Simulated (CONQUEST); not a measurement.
Crystal: Sb2Pd.

```
CELL_PARAMETERS angstrom
6.45840 0.00000 0.00000
0.00000 6.45840 0.00000
0.00000 0.00000 6.45840
ATOMIC_POSITIONS crystal
Sb 0.87100 0.12900 0.62900
Sb 0.37100 0.87100 0.87100
Sb 0.12900 0.37100 0.12900
Sb 0.62900 0.62900 0.37100
Sb 0.12900 0.87100 0.37100
Sb 0.62900 0.12900 0.12900
Sb 0.87100 0.62900 0.87100
Sb 0.37100 0.37100 0.62900
Pd 0.50000 0.50000 0.00000
Pd 0.00000 0.50000 0.50000
Pd 0.50000 0.00000 0.50000
Pd 0.00000 0.00000 0.00000
```

```yaml
Program: CONQUEST 1.3
Task: single point
Functional: PBE
Potentials_or_basis: PseudoDojo NC PBE, DZP, grid cutoff 120 Ha
k_mesh: 4 × 4 × 4
Occupations: fermi-dirac, width 0.05 eV
Spin: no spin polarisation
```

On this cell: pressure 7.5 GPa; largest force 0.226 eV/Å; band gap on the k mesh none (metal or under the smearing width).

The same run follows on a disturbed copy (atoms moved at random, drawn with an rms of 0.05 Å):

```
Sb Pd
1.0
     6.45840    0.00000    0.00000
     0.00000    6.45840    0.00000
     0.00000    0.00000    6.45840
Sb Pd
8 4
Direct
  0.86618 0.12768 0.62973
  0.36721 0.87226 0.86711
  0.13036 0.37220 0.12405
  0.62635 0.63032 0.36953
  0.12757 0.86282 0.36231
  0.62595 0.12951 0.14239
  0.87138 0.63550 0.88039
  0.36671 0.37086 0.62853
  0.49918 0.50002 0.00387
  0.99728 0.50599 0.50398
  0.49920 0.99734 0.50677
  0.99153 0.99753 0.99243
```

What does the disturbed cell give?

The energy (extrapolated to zero smearing) moves by +16.2 meV/atom; pressure 7.8 GPa; largest force 1.067 eV/Å; band gap on the k mesh none (metal or under the smearing width).

Forces in eV/Å, atoms in the order of the input:
```
Sb   0.490  0.112 -0.516
Sb   0.227  0.048  0.670
Sb  -0.407 -0.167  0.285
Sb  -0.030 -0.222  0.434
Sb  -0.099  0.748  0.390
Sb  -0.103 -0.131 -0.775
Sb  -0.217 -0.848 -0.472
Sb   0.240  0.198  0.049
Pd   0.038  0.078 -0.362
Pd  -0.173 -0.565 -0.046
Pd  -0.383  0.066 -0.330
Pd   0.411  0.681  0.711
```

Stress tensor (GPa, compression positive):
```
 7.56  0.49  0.14
 0.49  7.99 -0.82
 0.14 -0.82  7.86
```

Caveats: the basis of atomic orbitals isn't converged, which shifts pressures, moduli and gaps.

Run times: of two timed runs behind this (PBE single point), the shorter took 2 min of wall time and the longer 2.3 min, on one thread of Intel Xeon 6985P-C (Granite Rapids). Launch command: `OMP_NUM_THREADS=1 Conquest`. The hosts were shared, so the times are rough.
